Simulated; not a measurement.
input.yaml

```yaml
crystal:
  lattice:
    - [5.4058057195, 0.0, 0.0]
    - [-2.7029028597, 4.681565081, 0.0]
    - [0.0, 0.0, 3.589869]
  atoms:
    - { symbol: Ca, position: [0.0, 0.0, 0.0] }
    - { symbol: Hg, position: [0.66666667, 0.33333333, 0.946832] }
    - { symbol: Hg, position: [0.3868827542, 0.6820974071, -0.0226174952] }
basis:
  ecutwfc: 420
kpoints:
  mp_grid: { grid: [9, 9, 10] }
hamiltonian:
  xc: pbe
scf:
  occupations: { method: gaussian, width: 0.1 }
output:
  forces: true
  stress: true
  eigenvalues: true
```

Command:
```bash
dft run input.yaml --threads 1 --pin off --max-ram 1331MiB --backend cpu --events-out ev --progress --plain --runs-dir out
```

The calculation used DFT PBE, scalar-relativistic, plane waves, PAW.

Part of what the program printed, abridged:

```
Pseudopotentials: kind: paw
Pseudopotential: Ca, paw, valence charge 10, recommended cutoff 420 eV (normal)
Pseudopotential: Hg, paw, valence charge 20, recommended cutoff 420 eV (normal)
Functional definition: PBE
Crystal: 3 atoms, lattice volume = 90.851 Å³
Basis set: ecut = 420 eV, 1733 PW (Γ), exchange–correlation on 80×80×48 points (8 copies of the dense FFT grid, shifted against one another)
Bands: 30, of which v1, the nominal top of the filled ones, is band 25 counted from 1 (24 counted from 0)
Symmetry: 1 space group operations
Space group: P1 (ITA 1), of the structure as read, at distance tolerance 4.5e-5 Å
k-points: 406 of 810 (time reversal used)
Initial density: superposition of atomic densities (neutral atoms: chi_scale 0, normalization atom), corrected by the library's trained network
Initial wavefunctions: pseudopotential atomic-orbital guess
Functional: x = pbe(κ = 0.804, μ = 0.21951497), c = pbe(β = 0.06672455)
SCF iter   1: F=—  HF=-29444.219095 eV  |F-HF|=—  |Δ(HF+E_count)|=         —  Δρ=1.61e-3  dr2=5.14e-3  ethr=1.77e-3  ⟨swp⟩=7.5  Hψ=55943  notcnv=0
SCF iter   2: F=—  HF=-29444.219980 eV  |F-HF|=—  |Δ(HF+E_count)|=   8.85e-4  Δρ=1.03e-3  dr2=2.06e-3  ethr=1.03e-5  ⟨swp⟩=1.9  Hψ=18732  notcnv=0
SCF iter   3: F=—  HF=-29444.219769 eV  |F-HF|=—  |Δ(HF+E_count)|=   2.11e-4  Δρ=4.50e-4  dr2=4.89e-4  ethr=4.11e-6  ⟨swp⟩=2.0  Hψ=12980  notcnv=0
SCF iter   4: F=—  HF=-29444.219700 eV  |F-HF|=—  |Δ(HF+E_count)|=   6.85e-5  Δρ=1.95e-4  dr2=8.53e-5  ethr=9.79e-7  ⟨swp⟩=2.0  Hψ=13176  notcnv=0
SCF iter   5: F=—  HF=-29444.219685 eV  |F-HF|=—  |Δ(HF+E_count)|=   1.56e-5  Δρ=5.97e-5  dr2=8.39e-6  ethr=1.71e-7  ⟨swp⟩=2.0  Hψ=13357  notcnv=0
SCF iter   6: F=—  HF=-29444.219684 eV  |F-HF|=—  |Δ(HF+E_count)|=   9.91e-7  Δρ=1.91e-5  dr2=6.43e-7  ethr=1.68e-8  ⟨swp⟩=2.2  Hψ=16880  notcnv=0
SCF iter   7: F=-29444.219683 eV  HF=-29444.219683 eV  |F-HF|=6.21e-9  |Δ(HF+E_count)|=   8.20e-8  Δρ=6.03e-6  dr2=4.05e-8  ethr=2.00e-10  ⟨swp⟩=5.3  Hψ=50760  notcnv=0
SCF 1 converged in 7 iterations: F = -29444.219683 eV  dr2 = 4.05e-8
SCF converged after 7 iterations
Free energy (F): -29444.219683 eV
Harris-Foulkes:  -29444.219683 eV  (|F-HF|=6.21e-9)
Internal energy: -29444.211977 eV  (E = F + TS)
E sigma→0 (E₀):  -29444.215830 eV
Entropy (-TS):   -0.007707 eV (-2.569 meV/atom)
Fermi energy:    9.969885 eV
--- Per-component energies (eV) ---
  E_band       = -1107.966467
  E_kinetic    = 1486.263096
  E_local      = -7217.367863  (includes V_loc(G=0)·N_el)
  E_nonlocal   = 205.983577
  E_hartree    = 3030.987551
  E_xc         = -578.836577
  E_vxc        = -696.681082  (∫ρ·V_xc dr)
  E_paw        = -20746.777130  (= ΣΔE_a)
  E_vpaw       = -948.135386  (= ΣTr[D̂ρ^β])
  E_aug_tail   = 0.001844  (compensation charges beyond the density's cutoff)
  E_ewald      = -5624.466475
  E_smearing   = -0.007707  (= −TS)
--- Forces (eV/Å), atoms counted from 1 ---
  atom   1  Ca     0.59988885     0.27868843     0.14696026
  atom   2  Hg     0.34908232     0.01050791    -0.07776790
  atom   3  Hg    -0.94887554    -0.28917310    -0.06916477
--- Stress (GPa, compression-positive) ---
        2.268115       1.235309       0.065055
        1.235309       0.988213       0.052111
        0.065055       0.052112      -0.276734
  P = ⅓ Tr σ = 0.9932 GPa (9.932 kbar)
--- Band table (eV; the first three rows and the last of 406) ---
  k-point 0: bands = ["-105.2332", "-105.1862", "-53.7200", "-53.6805", "-53.6396", "-53.6368", "-53.5936", "-53.5512", "-32.0425", "-13.0787", "-13.0398", "-13.0109", "1.9867", "2.6156", "2.6945", "2.8022", "2.8409", "2.9035", "2.9153", "3.0137", "3.0608", "3.2533", "3.4681", "8.7157", "9.3919", "9.7842", "10.3687", "12.5787", "13.3315", "13.5001"]
  k-point 1: bands = ["-105.2332", "-105.1862", "-53.7200", "-53.6805", "-53.6396", "-53.6368", "-53.5939", "-53.5516", "-32.0412", "-13.0950", "-13.0381", "-13.0092", "2.0044", "2.6191", "2.7011", "2.8015", "2.8352", "2.9050", "3.0039", "3.0362", "3.0975", "3.2314", "3.4512", "8.8012", "9.4882", "9.8744", "10.4696", "12.4429", "12.8647", "13.6639"]
  k-point 2: bands = ["-105.2332", "-105.1862", "-53.7199", "-53.6804", "-53.6395", "-53.6367", "-53.5949", "-53.5525", "-32.0377", "-13.1374", "-13.0335", "-13.0047", "2.0458", "2.6247", "2.7115", "2.7544", "2.8258", "2.9073", "2.9497", "3.1717", "3.2441", "3.4063", "3.4420", "9.0630", "9.7468", "10.1154", "10.5664", "12.1722", "12.3760", "13.4134"]
  k-point 405: bands = ["-105.2332", "-105.1862", "-53.7198", "-53.6799", "-53.6404", "-53.6367", "-53.5939", "-53.5516", "-32.0409", "-13.0951", "-13.0432", "-13.0084", "2.1989", "2.2995", "2.5250", "2.8167", "2.8989", "3.0068", "3.0558", "3.1705", "3.2030", "3.4662", "4.0472", "6.0133", "8.6677", "10.3907", "11.6012", "12.5199", "12.8328", "13.3988"]
```

Self-consistency was reached.

Spin–orbit coupling is left out, which can shift energies with elements as heavy as these.

Time and hardware: the PBE single point behind this (3 atoms in its input) needed 2.5 min (wall time) on one thread (processor not recorded). The program was a development build.
